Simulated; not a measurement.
## Relaxation: Sn₂Ir

input.yaml:

```yaml
crystal:
  lattice:
    - [0.0, 3.180167, 3.180167]
    - [3.180167, 0.0, 3.180167]
    - [3.180167, 3.180167, 0.0]
  atoms:
    - { symbol: Ir, position: [0.0, 0.0, 0.0] }
    - { symbol: Sn, position: [0.25, 0.25, 0.25] }
    - { symbol: Sn, position: [0.75, 0.75, 0.75] }
  symmetry: { tolerance: 0.0003 }
kpoints:
  mp_grid: { grid: [5, 5, 5], shift: [0, 0, 0] }
magnetization:
  spin_polarized: false
scf:
  occupations: { method: fermi_dirac }
hamiltonian:
  pseudopotentials: { kind: paw }
  xc: pbe
basis:
  ecutwfc: 420
output:
  forces: true
  stress: true
  eigenvalues: true
relax:
  max_steps: 40
  cell: {}
  f_tol: 0.1
  max_displacement: 0.5
```

Run with:

```bash
dft run input.yaml --threads 1 --pin off --max-ram 2560MiB --backend cpu --events-out ev --progress --plain --runs-dir out
```

Origin of the cell: a database entry, scaled a little.

The smearing width isn't typed, so it takes its default of 0.1 eV.

Output (shortened):

```
Pseudopotentials: kind: paw
Pseudopotential: Ir, paw, valence charge 17, recommended cutoff 420 eV (normal), Ir.paw
Pseudopotential: Sn, paw, valence charge 14, recommended cutoff 420 eV (normal), Sn.paw
Functional definition: PBE
  exchange = pbe_x(kappa = kappa, mu = beta*pi^2/3)
  correlation = pbe_c(beta = beta)
Crystal: 3 atoms, lattice volume = 64.325 Å³
Basis set: ecut = 420 eV, 1243 PW (Γ), exchange–correlation on 64×64×64 points (8 copies of the dense FFT grid, shifted against one another)
Bands: 27, of which v1, the nominal top of the filled ones, is band 23 counted from 1 (22 counted from 0)
Symmetry: 48 space group operations
Space group: Fm-3m (ITA 225), of the structure as read, at distance tolerance 1.2e-3 Å
k-points: 10 of 125
[… 4 lines left out …]
Initial density: superposition of atomic densities (neutral atoms: chi_scale 0, normalization atom), corrected by the library's trained network
Functional: x = pbe(κ = 0.804, μ = 0.219515), c = pbe(β = 0.066725)
SCF iter   1: F=—  HF=-23984.517187 eV  Δρ=4.46e-3  dr2=1.78e-2
SCF iter   2: F=—  HF=-23984.521181 eV  Δρ=5.42e-3  dr2=3.61e-2  defer=2
SCF iter   3: F=—  HF=-23984.514732 eV  Δρ=9.55e-4  dr2=3.41e-4  defer=2
SCF iter   4: F=—  HF=-23984.514880 eV  Δρ=1.31e-4  dr2=7.52e-6  defer=2
SCF iter   5: F=—  HF=-23984.514892 eV  Δρ=2.03e-5  dr2=1.50e-7  defer=2
SCF iter   6: F=-23984.514893 eV  HF=-23984.514893 eV  Δρ=3.67e-6  dr2=8.18e-9
relax step   1: F+E_penalty+E_count = -23984.514893 eV  Δ(F+E_penalty+E_count) = +0.000e0 eV  max|allowed force component| = 1.889e-17 eV/Å  Δτ_max = 0.0000 Å  P = +4.497 GPa  Ω = 64.325 Å³ […]
relax step   2: F+E_penalty+E_count = -23984.447183 eV  Δ(F+E_penalty+E_count) = +6.771e-2 eV  max|allowed force component| = 7.093e-17 eV/Å  Δτ_max = 0.0000 Å  P = -6.345 GPa  Ω = 71.258 Å³ […]
relax step   3: F+E_penalty+E_count = -23984.545192 eV  Δ(F+E_penalty+E_count) = -3.030e-2 eV  max|allowed force component| = 6.245e-17 eV/Å  Δτ_max = 0.0000 Å  P = -0.548 GPa  Ω = 67.030 Å³ […]
relax step   4: F+E_penalty+E_count = -23984.545905 eV  Δ(F+E_penalty+E_count) = -7.132e-4 eV  max|allowed force component| = 1.079e-16 eV/Å  Δτ_max = 0.0000 Å  P = -0.037 GPa  Ω = 66.725 Å³ […]
relax step   5: F+E_penalty+E_count = -23984.547033 eV  Δ(F+E_penalty+E_count) = -1.128e-3 eV  max|allowed force component| = 8.095e-17 eV/Å  Δτ_max = 0.0000 Å  P = -0.042 GPa  Ω = 66.725 Å³  stress off target by 4.21e-2 GPa […]
SCF 5 converged in 6 iterations: F = -23984.547033 eV  dr2 = 5.27e-12
basis re-selected at this cell: Δ(F+E_penalty+E_count) = -1.128e-3 eV, ΔP = -0.005 GPa vs the last step (what re-selecting the basis moved, of the pressure what is left beyond the Pulay corre […]
SCF converged after 6 iterations
Free energy (F): -23984.547033 eV
Harris-Foulkes:  -23984.547033 eV  (|F-HF|=3.64e-12)
Internal energy: -23984.508219 eV  (E = F + TS)
E sigma→0 (E₀):  -23984.527626 eV
Entropy (-TS):   -0.038814 eV (-12.938 meV/atom)
Fermi energy:    13.860816 eV
--- Per-component energies (eV) ---
  E_band       = -336.578814
  E_kinetic    = 1000.089700
  E_local      = -3371.646751  (includes V_loc(G=0)·N_el)
  E_nonlocal   = 10.252662
  E_hartree    = 1734.256109
  E_xc         = -1032.454449
  E_vxc        = -491.887232  (∫ρ·V_xc dr)
  E_paw        = -17502.105465  (= ΣΔE_a)
  E_vpaw       = -951.899596  (= ΣTr[D̂ρ^β])
  E_aug_tail   = 0.000052  (compensation charges beyond the density's cutoff)
  E_ewald      = -4822.900078
  E_smearing   = -0.038814  (= −TS)
  Σ components = -23984.547033   (vs F -23984.547033, Δ=0.00e0)
--- Forces (eV/Å), atoms counted from 1 ---
  atom   1  Ir    -0.000000     0.000000    -0.000000
  atom   2  Sn    -0.000000     0.000000     0.000000
  atom   3  Sn     0.000000    -0.000000    -0.000000
  max |Σ_I F_I| component: 6.25e-17 eV/Å
--- Stress (GPa, compression-positive) ---
       -0.042090       0.000000       0.000000
        0.000000      -0.042090       0.000000
        0.000000      -0.000000      -0.042090
  P = ⅓ Tr σ = -0.0421 GPa (-0.421 kbar)
--- Relaxed structure (4 steps of the walk, 3 accepted, 1 SCFs on fresh bases) ---
  F+E_penalty+E_count = -23984.547033 eV   max|allowed force component| = 8.095e-17 eV/Å   (the final SCF, on the basis selected at the relaxed cell)
  cell:  # Å, volume = 66.7255 Å³
    - [0.0, 3.219244, 3.219244]
    - [3.219244, 0.0, 3.219244]
    - [3.219244, 3.219244, 0.0]
  atoms:
    - { symbol: Ir, position: [0.0, 0.0, 0.0] }
    - { symbol: Sn, position: [0.250000, 0.250000, 0.250000] }
    - { symbol: Sn, position: [0.750000, 0.750000, 0.750000] }
```

Caveats: no moments, though an odd count or open d shells may carry them; no spin-orbit coupling, though heavy elements are present; the k mesh is coarse if the cell is a metal; the relaxation held the start's symmetry, so the end may be a saddle point.

The run took 11 s on 1 thread of Arm Neoverse N1, with other jobs on the host, peak memory 0.33 GiB, from the program's own first density.
